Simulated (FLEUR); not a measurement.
# SnS (Fm-3m) in FLEUR: further runs

One crystal, SnS, is run at these levels: LDA; tasks: equation of state.

All numbers are computed with FLEUR MaX-R8.1 (later development tree); they aren't measurements. Logs are shortened: lines on timing, memory, paths and dates and some standing lists are left out, and cuts for length are marked.

## Step 1: Starting point

The structure is cubic, space group Fm-3m (No. 225). The conventional cell has a = 5.800 Å, b = 5.800 Å, c = 5.800 Å, α = 90.00°, β = 90.00°, γ = 90.00°. Sn (site symmetry m-3m) is surrounded by 6 S at 2.90 Å. Around S (site symmetry m-3m) lie 6 Sn at 2.90 Å.

Measurements of this composition are mostly on another form, of space group No. 62.

## Step 2: Equation of state, LDA, 22.93 Å³/atom (volume scaled by 0.94)

inp.xml reads:

```xml
<?xml version="1.0" encoding="UTF-8" standalone="no"?>
<fleurInput fleurInputVersion="0.39">
   <comment>
      SnS                                                                                                 
   </comment>
   <calculationSetup>
      <cutoffs Kmax="4.38" Gmax="13.6" GmaxXC="13.6" numbands="0"/>
      <scfLoop itmax="60" minDistance="0.00001" maxIterBroyd="15" imix="Anderson" alpha="0.05" precondParam="0.0" spinf="2.0" sdNocoIR="T"/>
      <coreElectrons ctail="T" frcor="F" kcrel="0" coretail_lmax="0"/>
      <xcFunctional name="vwn" relativisticCorrections="F"/>
      <magnetism jspins="1"/>
      <soc l_soc="F" theta="0.0" phi="0.0" spav="F"/>
      <expertModes spex="0" secvar="F"/>
      <geometryOptimization l_f="F" forcealpha="1.0" forcemix="BFGS" epsdisp="0.00001" epsforce="0.00001"/>
      <ldaU l_linMix="F" mixParam="0.05" spinf="1.0"/>
   </calculationSetup>
   <cell>
      <bzIntegration valenceElectrons="28.0" mode="hist" fermiSmearingEnergy="0.00183747">
         <kPointListSelection listName="default-1"/>
         <!-- k-points included here -->
         <xi:include xmlns:xi="http://www.w3.org/2001/XInclude" href="kpts.xml"> </xi:include>
      </bzIntegration>
      <!-- symmetry operations included here -->
      <xi:include xmlns:xi="http://www.w3.org/2001/XInclude" href="sym.xml"> </xi:include>
      <bulkLattice scale="0.9795861087">
         <bravaisMatrix>
            <row-1>    0.0000000000000000     5.4802057613399997     5.4802057613399997</row-1>
            <row-2>    5.4802057613399997     0.0000000000000000     5.4802057613399997</row-2>
            <row-3>    5.4802057613399997     5.4802057613399997     0.0000000000000000</row-3>
         </bravaisMatrix>
      </bulkLattice>
   </cell>
   <atomSpecies>
      <species name="Tin (Sn)" element="Sn" atomicNumber="50">
         <mtSphere radius="2.66" gridPoints="879" logIncrement="0.015"/>
         <atomicCutoffs lmax="10" lnonsphr="10"/>
         <electronConfig flipSpins="F">
            <coreConfig>(1s1/2) (2s1/2) (2p1/2) (2p3/2) (3s1/2) (3p1/2) (3p3/2) (3d3/2) (3d5/2)</coreConfig>
            <valenceConfig>(4s1/2) (4p1/2) (4p3/2) (5s1/2) (4d3/2) (4d5/2) (5p1/2) (5p3/2)</valenceConfig>
            <stateOccupation state="(5p1/2)" spinUp="0.333333" spinDown="0.333333"/>
            <stateOccupation state="(5p3/2)" spinUp="0.666667" spinDown="0.666667"/>
         </electronConfig>
         <energyParameters s="5" p="5" d="4" f="4"/>
         <lo type="SCLO" l="0" n="4" eDeriv="0"/>
         <lo type="SCLO" l="1" n="4" eDeriv="0"/>
         <lo type="SCLO" l="1" n="4" eDeriv="1"/>
         <lo type="SCLO" l="2" n="4" eDeriv="2"/>
         <lo type="SCLO" l="3" n="4" eDeriv="2"/>
      </species>
      <species name="Sulfur (S)" element="S" atomicNumber="16">
         <mtSphere radius="2.24" gridPoints="763" logIncrement="0.015"/>
         <atomicCutoffs lmax="9" lnonsphr="9"/>
         <electronConfig flipSpins="F">
            <coreConfig>(1s1/2) (2s1/2) (2p1/2) (2p3/2)</coreConfig>
            <valenceConfig>(3s1/2) (3p1/2) (3p3/2)</valenceConfig>
            <stateOccupation state="(3p1/2)" spinUp="0.666667" spinDown="0.666667"/>
            <stateOccupation state="(3p3/2)" spinUp="1.333333" spinDown="1.333333"/>
         </electronConfig>
         <energyParameters s="3" p="3" d="3" f="4"/>
         <lo type="SCLO" l="0" n="3" eDeriv="2"/>
         <lo type="SCLO" l="1" n="3" eDeriv="2"/>
         <lo type="SCLO" l="2" n="3" eDeriv="2"/>
         <lo type="SCLO" l="3" n="4" eDeriv="2"/>
      </species>
   </atomSpecies>
   <atomGroups>
      <atomGroup species="Tin (Sn)">
         <relPos label="                   1">1.000/2.000 1.000/2.000 1.000/2.000</relPos>
         <force calculate="T" relaxXYZ="TTT"/>
      </atomGroup>
      <atomGroup species="Sulfur (S)">
         <relPos label="                   2">.0000000000 .0000000000 .0000000000</relPos>
         <force calculate="T" relaxXYZ="TTT"/>
      </atomGroup>
   </atomGroups>
   <output dos="F" band="F" slice="F">
      <checks vchk="F" cdinf="F"/>
      <bandDOS minEnergy="-.5*Htr" maxEnergy="0.5*Htr" sigma="0.015" storeEVData="T"/>
      <vacuumDOS vacdos="F" integ="F" star="F" nstars="0" locx1="0.0" locy1="0.0" locx2="0.0" locy2="0.0" nstm="0" tworkf="0.0"/>
      <unfoldingBand unfoldBand="F" supercellX="1" supercellY="1" supercellZ="1"/>
      <plotting iplot="0" polar="F">
         <plot TwoD="T" vec1="  1.0  0.0  0.0" vec2="  0.0  1.0  0.0" vec3="  0.0  0.0  1.0" zero="  0.0  0.0  0.0" file="plot"/>
      </plotting>
      <chargeDensitySlicing numkpt="0" minEigenval="0.0" maxEigenval="0.0" nnne="0" pallst="F"/>
      <specialOutput eonly="F"/>
      <moessbauerParams electricFieldGradient="T" isomerShift="T" coreHyperfine="T" valenceHyperfine="T"/>
      <magneticCircularDichroism mcd="F" energyLo="-10.0" energyUp="0.0"/>
   </output>
  <!-- We include the file relax.xml here to enable relaxations (see documentation) -->
  <xi:include xmlns:xi="http://www.w3.org/2001/XInclude" href="relax.xml"> <xi:fallback/> </xi:include>
</fleurInput>
```

Potentials or basis: all-electron, FLAPW.

Launch:

```
> inpgen -f crystal.txt -profile fastHighL
> # inp.xml edited to the form shown
> fleur_MPI
```

Output:

```text
Welcome to FLEUR        (www.flapw.de)
      MaX-Release 8.1          (www.max-centre.eu)

 ========== k-point set info ==========
 Selected k-point list: default-1
 k-point list type: mesh
 8 x 8 x 8
 Number of k points: 29

 ------------Calculation Setup---------------------------
 Number of MPI-tasks      :            1
 Number of PE/node        :            1
 Number of OMP-threads    :            1
 Most efficient MPI parallelization for:
           1          29
 Additional eigenvalue parallelization possible
 Number of basis functions:          529
 Approximate size of matrices (H+S) per k-point:         0.004 GB
 --------------------------------------------------------
 Iteration:     1   Distance:       6.41752263 me/bohr^3
 Iteration:     2   Distance:       5.67894212 me/bohr^3
 Iteration:     3   Distance:       2.55816299 me/bohr^3
 Iteration:     4   Distance:       1.20820754 me/bohr^3
 Iteration:     5   Distance:       0.46894617 me/bohr^3
 Iteration:     6   Distance:       0.15719429 me/bohr^3
 Iteration:     7   Distance:       0.12262126 me/bohr^3
 Iteration:     8   Distance:       0.01551107 me/bohr^3
 Iteration:     9   Distance:       0.00500054 me/bohr^3
 Iteration:    10   Distance:       0.00176250 me/bohr^3
 Iteration:    11   Distance:       0.00010951 me/bohr^3
 Iteration:    12   Distance:       0.00010776 me/bohr^3
 Iteration:    13   Distance:       0.00000939 me/bohr^3

 ********************************************************************
 Run finished successfully
 Stop message:
   all done
 ********************************************************************
```

out.xml (last iteration):

```text
<iteration numberForCurrentRun="   13" overallNumber="   13">
         <energyParameters units="Htr">
            <atomicEP atomType="1" spin="1" branch="5s" branchLowest="-4.47" branchHighest="0.65" value="-0.0084571759"/>
            <atomicEP atomType="1" spin="1" branch="5p" branchLowest="-2.85" branchHighest="1.26" value="0.2177532007"/>
            <atomicEP atomType="1" spin="1" branch="4d" branchLowest="-16.96" branchHighest="-0.49" value="-0.5028377334"/>
            <atomicEP atomType="1" spin="1" branch="4f" branchLowest="-9.99" branchHighest="1.79" value="0.5758962868"/>
            <loAtomicEP atomType="1" spin="1" branch="4s" branchLowest="-30.55" branchHighest="-4.47" value="-4.4735649840"/>
            <loAtomicEP atomType="1" spin="1" branch="4p" branchLowest="-25.20" branchHighest="-2.85" value="-2.8618802619"/>
            <loAtomicEP atomType="1" spin="1" branch="4p" branchLowest="-25.20" branchHighest="-2.85" value="-2.8618802619"/>
            <loAtomicEP atomType="1" spin="1" branch="4d" branchLowest="-16.96" branchHighest="-0.49" value="-0.5156378827"/>
            <loAtomicEP atomType="1" spin="1" branch="4f" branchLowest="-9.99" branchHighest="1.79" value="0.5758979474"/>
            <atomicEP atomType="2" spin="1" branch="3s" branchLowest="-7.26" branchHighest="0.32" value="-0.2133300953"/>
            <atomicEP atomType="2" spin="1" branch="3p" branchLowest="-5.26" branchHighest="0.87" value="0.1130253527"/>
            <atomicEP atomType="2" spin="1" branch="3d" branchLowest="-9.99" branchHighest="1.57" value="0.4006393936"/>
            <atomicEP atomType="2" spin="1" branch="4f" branchLowest="-9.99" branchHighest="3.71" value="0.5763001100"/>
            <loAtomicEP atomType="2" spin="1" branch="3s" branchLowest="-7.26" branchHighest="0.32" value="-0.2133300953"/>
            <loAtomicEP atomType="2" spin="1" branch="3p" branchLowest="-5.26" branchHighest="0.87" value="0.1123216578"/>
            <loAtomicEP atomType="2" spin="1" branch="3d" branchLowest="-9.99" branchHighest="1.57" value="0.4006358977"/>
            <loAtomicEP atomType="2" spin="1" branch="4f" branchLowest="-9.99" branchHighest="3.71" value="0.5763026491"/>
         </energyParameters>
         <eigenvalues>
            <eigenvaluesAt spin="1" ikpt="1" k_x="0.00000000" k_y="0.00000000" k_z="0.00000000">
                      -4.4735641109       -2.8532828788       -2.8532828788       -2.8532828788       -0.5181036849
                      -0.5181036849       -0.5181036849       -0.5180792251       -0.5180792251       -0.2577718955
                       0.0999793892        0.1714516173        0.1714516173        0.1714516173        0.4560685965
                       0.4560685965        0.4560685965        0.4869280260        0.4869280260        0.4869280260
                       0.5739325434        0.5739325434
            </eigenvaluesAt>
            <eigenvaluesAt spin="1" ikpt="2" k_x="0.00000000" k_y="0.00000000" k_z="0.12500000">
                      -4.4735640919       -2.8532835741       -2.8532829844       -2.8532829844       -0.5181652212
                      -0.5181652212       -0.5180811199       -0.5179577004       -0.5179577004       -0.2525475358
                       0.0675273973        0.1722240205        0.1722240205        0.1984901003        0.4116978316
                       0.4196773758        0.4196773758        0.4955680660        0.5030928862        0.5030928862
                       0.6194745017        0.6194745017
            </eigenvaluesAt>
            <eigenvaluesAt spin="1" ikpt="3" k_x="0.00000000" k_y="0.00000000" k_z="0.25000000">
                      -4.4735640501       -2.8532852718       -2.8532832942       -2.8532832942       -0.5183609935
                      -0.5183609935       -0.5180306377       -0.5176186906       -0.5176186906       -0.2381284028
                       0.0159065598        0.1747801787        0.1747801787        0.2340969273        0.3582438593
                       0.3699807134        0.3699807134        0.5071213396        0.5397016357        0.5397016357
                       0.7063884517        0.7063884517
            </eigenvaluesAt>
            <eigenvaluesAt spin="1" ikpt="4" k_x="0.00000000" k_y="0.00000000" k_z="0.37500000">
                      -4.4735640086       -2.8532869682       -2.8532835952       -2.8532835952       -0.5185567121
[... 21 lines left out ...]
            <state n="2" l="1" j="1.5" energy="-141.2614895612" weight="2.0000000000"/>
            <state n="3" l="0" j="0.5" energy="-30.5531491333" weight="1.0000000000"/>
            <state n="3" l="1" j="0.5" energy="-26.2786591688" weight="1.0000000000"/>
            <state n="3" l="1" j="1.5" energy="-24.7333177064" weight="2.0000000000"/>
            <state n="3" l="2" j="1.5" energy="-17.1491454529" weight="2.0000000000"/>
            <state n="3" l="2" j="2.5" energy="-16.8297738680" weight="3.0000000000"/>
         </coreStates>
         <coreStates atomType="     2" atomicNumber=" 16" spin="1" kinEnergy="    385.7978227868" eigValSum="   -221.2936771922" lostElectrons=" 0.000055">
            <state n="1" l="0" j="0.5" energy="-87.5961925062" weight="1.0000000000"/>
            <state n="2" l="0" j="0.5" energy="-7.2591133619" weight="1.0000000000"/>
            <state n="2" l="1" j="0.5" energy="-5.2946946962" weight="1.0000000000"/>
            <state n="2" l="1" j="1.5" energy="-5.2484190159" weight="2.0000000000"/>
         </coreStates>
         <allElectronCharges>
            <spinDependentCharge spin="1" total="66.0000000" interstitial="3.2523090" mtSpheres="62.7476910"/>
            <totalCharge value="65.9999999972"/>
         </allElectronCharges>
         <moessbauerParams unitsHFF="kG" unitsIS="e/bohr^3" unitsEFG="Htr/bohr^2">
            <coreIsomerShift atomType="1" isTotal="192846.83529">
               <shell n="1" l="0" isomerShift="168669.20805"/>
               <shell n="2" l="0" isomerShift="19765.18349"/>
               <shell n="2" l="1" isomerShift="476.23803"/>
               <shell n="3" l="0" isomerShift="3836.30458"/>
               <shell n="3" l="1" isomerShift="99.90111"/>
               <shell n="3" l="2" isomerShift="0.00002"/>
            </coreIsomerShift>
            <coreIsomerShift atomType="2" isTotal="2907.55980">
               <shell n="1" l="0" isomerShift="2701.26578"/>
               <shell n="2" l="0" isomerShift="205.93487"/>
               <shell n="2" l="1" isomerShift="0.35915"/>
            </coreIsomerShift>
            <isomerShift atomType="1" nucleusRadius="0.0001161" averageDensity="193715.69018"/>
            <isomerShift atomType="2" nucleusRadius="0.0000750" averageDensity="2927.51928"/>
            <electricFieldGradient atomType="1" VXX="0.00000" VYY="0.00000" VZZ="0.00000" asymParam="0.00000">
            </electricFieldGradient>
            <electricFieldGradient atomType="2" VXX="0.00000" VYY="0.00000" VZZ="0.00000" asymParam="0.00000">
            </electricFieldGradient>
         </moessbauerParams>
         <totalEnergy                                    value="    -6571.8356792800" units="Htr">
            <sumOfEigenvalues                            value="    -3946.9215616712">
               <coreElectrons value="-3916.1994600127"/>
               <valenceElectrons value="-30.7221016585"/>
            </sumOfEigenvalues>
            <densityCoulombPotentialIntegral value="-10599.9604352241"/>
            <densityEffectivePotentialIntegral value="-10844.4102690883"/>
            <chargeDenXCDenIntegral value="-184.4180666767"/>
            <FockExchangeEnergyValence value="0.0000000000"/>
            <FockExchangeEnergyCore value="0.0000000000"/>
            <atomTypeDependentContributions atomType="1">
               <electronNucleiInteractionDifferentMTs value="7482.6335024635"/>
               <MadelungTerm value="-23.3770313965"/>
            </atomTypeDependentContributions>
            <atomTypeDependentContributions atomType="2">
               <electronNucleiInteractionDifferentMTs value="471.7657599905"/>
               <MadelungTerm value="-7.1498085578"/>
            </atomTypeDependentContributions>
            <tkbTimesEntropy value="0.0000008007"/>
            <freeEnergy value="-6571.8356800807"/>
            <extrapolationTo0K value="-6571.8356796803"/>
         </totalEnergy>
         <densityConvergence units="me/bohr^3">
            <chargeDensity spin="1" distance="0.0000093858"/>
         </densityConvergence>
      </iteration>
```

Wall time 40 s (1 thread of Intel Xeon Platinum 8259CL at 2.50GHz (Skylake/Cascade Lake), shared host); peak memory 0.07 GiB.

What came out:

```
Free energy                                           : -178828.7590 eV
Band gap on the k mesh                                : 0.73 eV, indirect (least direct gap 0.84 eV)
Valence electrons inside the program's atomic spheres : Sn 20.17; S 4.58 (radii Sn 2.66, S 2.24 bohr)
```

Caveat: spin-orbit coupling is left out, which moves the levels of the heavy elements.

## Step 3: Equation of state, LDA, 23.41 Å³/atom (volume scaled by 0.96)

Edit inp.xml of step 2 so:

```diff
@@ -24,3 +24,3 @@
       <xi:include xmlns:xi="http://www.w3.org/2001/XInclude" href="sym.xml"> </xi:include>
-      <bulkLattice scale="0.9795861087">
+      <bulkLattice scale="0.9864848297">
          <bravaisMatrix>
```

Potentials or basis: all-electron, FLAPW.

Launch:

```
> inpgen -f crystal.txt -profile fastHighL
> # inp.xml edited to the form shown
> fleur_MPI
```

Wall time 45 s (1 thread of Intel Xeon Platinum 8259CL at 2.50GHz (Skylake/Cascade Lake), shared host); peak memory 0.07 GiB.

It converged, with:

```yaml
Free_energy: -178828.7565 eV
Band_gap_on_the_k_mesh: 0.70 eV, indirect (least direct gap 0.86 eV)
Valence_electrons_inside_the_program's_atomic_spheres: Sn 20.14; S 4.57 (radii Sn 2.66, S 2.24 bohr)
```

Caveat: spin-orbit coupling is left out, which moves the levels of the heavy elements.

## Step 4: Equation of state, LDA, 24.39 Å³/atom

Edit inp.xml of step 3 so:

```diff
@@ -24,3 +24,3 @@
       <xi:include xmlns:xi="http://www.w3.org/2001/XInclude" href="sym.xml"> </xi:include>
-      <bulkLattice scale="0.9864848297">
+      <bulkLattice scale="1.0000000000">
          <bravaisMatrix>
```

Launch:

```
> inpgen -f crystal.txt -profile fastHighL
> # inp.xml edited to the form shown
> fleur_MPI
```

Run time: 50 s. Hardware: 1 thread of Intel Xeon Platinum 8259CL at 2.50GHz (Skylake/Cascade Lake), shared host; peak memory 0.07 GiB.

The run converged. Its results:

```
Free energy                                           : -178828.7288 eV
Band gap on the k mesh                                : 0.66 eV, indirect (least direct gap 0.68 eV)
Valence electrons inside the program's atomic spheres : Sn 20.10; S 4.55 (radii Sn 2.66, S 2.24 bohr)
```

Caveat: spin-orbit coupling is left out, which moves the levels of the heavy elements.

## Step 5: Equation of state, LDA, 25.36 Å³/atom (volume scaled by 1.04)

Edit inp.xml of step 4 so:

```diff
@@ -24,3 +24,3 @@
       <xi:include xmlns:xi="http://www.w3.org/2001/XInclude" href="sym.xml"> </xi:include>
-      <bulkLattice scale="1.0000000000">
+      <bulkLattice scale="1.0131594038">
          <bravaisMatrix>
```

Launch:

```
> inpgen -f crystal.txt -profile fastHighL
> # inp.xml edited to the form shown
> fleur_MPI
```

Run time: 52 s. Hardware: 1 thread of Intel Xeon Platinum 8259CL at 2.50GHz (Skylake/Cascade Lake), shared host; peak memory 0.07 GiB.

It converged, with:

```yaml
Free_energy: -178828.6760 eV
Band_gap_on_the_k_mesh: 0.50 eV, direct
Valence_electrons_inside_the_program's_atomic_spheres: Sn 20.06; S 4.53 (radii Sn 2.66, S 2.24 bohr)
```

Caveat: spin-orbit coupling is left out, which moves the levels of the heavy elements.

## Step 6: Equation of state, LDA, 25.85 Å³/atom (volume scaled by 1.06)

Edit inp.xml of step 5 so:

```diff
@@ -24,3 +24,3 @@
       <xi:include xmlns:xi="http://www.w3.org/2001/XInclude" href="sym.xml"> </xi:include>
-      <bulkLattice scale="1.0131594038">
+      <bulkLattice scale="1.0196128224">
          <bravaisMatrix>
```

Potentials or basis: all-electron, FLAPW.

Launch:

```
> inpgen -f crystal.txt -profile fastHighL
> # inp.xml edited to the form shown
> fleur_MPI
```

Wall time 53 s (1 thread of Intel Xeon Platinum 8259CL at 2.50GHz (Skylake/Cascade Lake), shared host); peak memory 0.07 GiB.

The run converged. Its results:

```yaml
Free_energy: -178828.6418 eV
Band_gap_on_the_k_mesh: 0.42 eV, direct
Valence_electrons_inside_the_program's_atomic_spheres: Sn 20.05; S 4.52 (radii Sn 2.66, S 2.24 bohr)
```

Caveat: spin-orbit coupling is left out, which moves the levels of the heavy elements.

## Step 7: Equation of state, LDA

This step only gathers the single runs of the series.

What came out:

```
Equilibrium volume                      : 23.02 Å³/atom
Bulk modulus                            : 66 GPa
Pressure derivative of the bulk modulus : 4.1 (rough: it moves with the points fitted)
```

Energy against volume, from the lowest point:
| volume (Å³/atom) | energy (meV/atom) |
| --- | --- |
| 22.926 | 0.00 |
| 23.413 | 1.28 |
| 24.389 | 15.10 |
| 25.365 | 41.50 |
| 25.852 | 58.63 |
